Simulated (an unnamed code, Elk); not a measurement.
**Deep levels in InSe**

```
In Se
1.0
     2.00000    1.15470    8.31667
    -2.00000    1.15470    8.31667
     0.00000   -2.30940    8.31667
In Se
2 2
Direct
  0.00000 0.00000 0.00000
  0.11220 0.11220 0.11220
  0.61550 0.61550 0.61550
  0.83000 0.83000 0.83000
```

Atom numbers follow the list: In1, In2, Se3, Se4.

The cell is COD entry 1534648, which may be a prediction rather than a measurement; nothing was relaxed.

Theory: DFT, PBE, all-electron APW+lo, Dirac cores, scalar-relativistic bands (Elk 11.2.3 with local patches).

Numerical set-up: a Γ-centred 7×7×7 k mesh, Fermi–Dirac smearing of 0.0272 eV, R·Kmax = 8 on the mean sphere radius, lmax = 10, no spin polarisation; the unnamed code's LAPW agrees with Elk's plain run of this crystal within 0.15 eV in the gap (where the two part, Elk's levels and gaps are left out).

Levels are Kohn–Sham eigenvalues in eV below the valence-band top. Cores are solved by the Dirac equation on point nuclei, without Breit or QED terms; the bands are scalar-relativistic. These are initial-state values: measured binding energies are usually larger (except deep s levels of the heaviest atoms), while splittings and shifts carry over better.

In1 (sphere radius 2.39 bohr, 46.90 e inside): 1s 27733.2, 2s 4147.9, 2p1/2 3867.8, 2p3/2 3656.9, 3s 783.82, 3p1/2 670.80, 3p3/2 632.71, 3d3/2 432.89, 3d5/2 425.08, 4s 115.44
In2 (sphere radius 2.39 bohr, 46.90 e inside): 1s 27733.2, 2s 4147.9, 2p1/2 3867.8, 2p3/2 3656.9, 3s 783.82, 3p1/2 670.80, 3p3/2 632.71, 3d3/2 432.89, 3d5/2 425.08, 4s 115.44
Se3 (sphere radius 2.20 bohr, 31.90 e inside): 1s 12495.4, 2s 1600.86, 2p1/2 1435.52, 2p3/2 1393.75, 3s 207.81, 3p1/2 151.27, 3p3/2 145.40
Se4 (sphere radius 2.20 bohr, 31.90 e inside): 1s 12495.4, 2s 1600.86, 2p1/2 1435.52, 2p3/2 1393.76, 3s 207.81, 3p1/2 151.27, 3p3/2 145.40

What are the spin–orbit splittings of the core shells of In1?

2p 210.9 eV, 3p 38.1 eV, 3d 7.8 eV.

Shifts from these values (positive: deeper below the valence-band top) under changes of the run:

```tsv
change	In1 1s (eV)	In1 4s (eV)	In2 1s (eV)	In2 4s (eV)	Se3 1s (eV)	Se3 3p3/2 (eV)
volume scaled by 0.96	+0.05	+0.07	+0.05	+0.07	+0.07	+0.08
volume scaled by 0.99	+0.01	+0.02	+0.01	+0.02	+0.02	+0.02
volume scaled by 1.02	-0.02	-0.03	-0.02	-0.03	-0.03	-0.04
volume scaled by 1.06	-0.05	-0.08	-0.05	-0.08	-0.09	-0.11
volume scaled by 0.94	+0.07	+0.11	+0.07	+0.10	+0.11	+0.13
volume scaled by 0.98	+0.02	+0.03	+0.02	+0.03	+0.03	+0.04
volume scaled by 1.01	-0.01	-0.01	-0.01	-0.01	-0.02	-0.02
```

Wall times with 4 atoms in the input: unnamed code, 2.8 min, on one thread of various Arm Neoverse and Intel Xeon processors. Each time covers all that its run computed. The hosts were shared, and the unnamed code was a development build.
